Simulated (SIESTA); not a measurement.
## MnRh under changes of volume

One of the cells (14.103 Å³/atom); the others are scaled copies at fixed shape and fractional positions:

```xyz
2
Lattice="3.0440 0.0000 0.0000 0.0000 3.0440 0.0000 0.0000 0.0000 3.0440" Properties=species:S:1:pos:R:3 pbc="T T T"
Rh    1.5220    1.5220    1.5220
Mn    0.0000    0.0000    0.0000
```

```yaml
Program: SIESTA 5.4.2
Functional: PBEsol
Potentials_or_basis: PseudoDojo 0.4 standard (PBEsol files)
Basis: DZP (energy shift 0.003 Ry; two zetas on semicore shells)
Grid_cutoff: 800 Ry
Energy_shift: 0.003 Ry
k_mesh: 7 × 7 × 7
Occupations: fermi-dirac, width 0.05 eV
Spin: collinear spin, ferromagnetic start
Starting_moments: "[0.6, 4.0] μB"
```

| volume (Å³/atom) | energy over the lowest point (meV/atom) | pressure (GPa) | moment (μB per cell) |
| --- | --- | --- | --- |
| 13.257 | 0.60 | 2.7 | 4.05 |
| 13.539 | 0.00 | -1.8 | 4.06 |
| 13.821 | 6.69 | -5.6 | 4.07 |
| 14.103 | 20.01 | -9.2 | 4.07 |
| 14.385 | ? | ? | ? |
| 14.667 | 64.38 | -15.1 | 4.09 |
| 14.949 | 93.24 | -17.3 | 4.10 |

**Question.** What does the run at 14.385 Å³/atom give?

**Answer.** Energy over the lowest point 39.47 meV/atom; pressure -12.6 GPa; moment 4.08 μB per cell.

Worked out: A Birch-Murnaghan fit of order 3 (a polynomial in V^(-2/3)) to the other rows has its minimum at 13.42 Å³/atom with B0 = V·E''(V) = 217 GPa and B' = 5.1. It gives 39.61 meV/atom at 14.385 Å³/atom, against the run's 39.47, and -dE/dV = -12.6 GPa, against -12.6. A straight line through the other rows of the moment, of slope 0.0282 μB per Å³/atom, gives 4.08 μB, against the run's 4.08.

Energies are extrapolated to zero smearing.

Caveats: short orbitals over semicore shells can move pressures by several GPa; the basis of atomic orbitals isn't converged, which shifts pressures, moduli and gaps.

Time and hardware: 7 timed runs behind this (PBEsol single point; inputs of 2 atoms) needed 2.4 to 2.9 min of wall time each (median 2.6 min), on one thread of Intel Xeon Platinum 8259CL (Skylake/Cascade Lake). Launch command of the longest: `siesta < MnRh.fdf > MnRh.out 2>&1`. The hosts were shared with other jobs.
